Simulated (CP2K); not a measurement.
CuCl2:

```xyz
3
Lattice="4.5206 0.0000 0.0000 0.0000 4.5206 0.0000 0.0000 0.0000 4.3177" Properties=species:S:1:pos:R:3 pbc="T T T"
Cu    0.0000    0.0000    0.0000
Cl    0.0000    2.2603    0.0000
Cl    2.2603    0.0000    0.0000
```

Measurements of this composition are mostly on another form, of space group No. 12.

Base run:

* Program: CP2K 2026.2
* Functional: SCAN
* Potentials or basis: POTENTIAL_UZH Cu GTH-SCAN-q11, Cl GTH-SCAN-q7; TZVP-MOLOPT-SCAN-GTH basis
* Density cutoff: 9184 eV
* k mesh: 6 × 6 × 6
* Occupations: fermi-dirac, width 0.05 eV
* Spin: no spin polarisation

Its results: band gap on the k mesh none (metal or under the smearing width); pressure -0.8 GPa.

Task: The run is repeated on the same cell with these changes: functional from SCAN to TASK; ngrids from 4 to 5. What comes out?

Result: Band gap on the k mesh none (metal or under the smearing width); pressure 1.7 GPa.

Caveats: the basis of atomic orbitals isn't converged, which shifts pressures, moduli and gaps; an odd number of electrons without spin polarisation forces a metal; a magnetic or distorted state may lie lower; the run has no spin polarisation; semilocal functionals often make such compounds metallic where correlation or magnetic order opens a gap, which also shifts bond lengths; the potentials were made for another functional, which shifts forces and pressure (some runs).

Not every run made on this cell is shown here.

Wall times with 3 atoms in the input: TASK band structure, 65 s; SCAN band structure, 1.8 min. They ran on one thread of Arm Neoverse V2. Launch command: `OMP_NUM_THREADS=1 cp2k.psmp -i cucl2_bands.inp -o cucl2_bands.out`. Each time covers all that its run computed. The hosts were shared, so the times are rough.
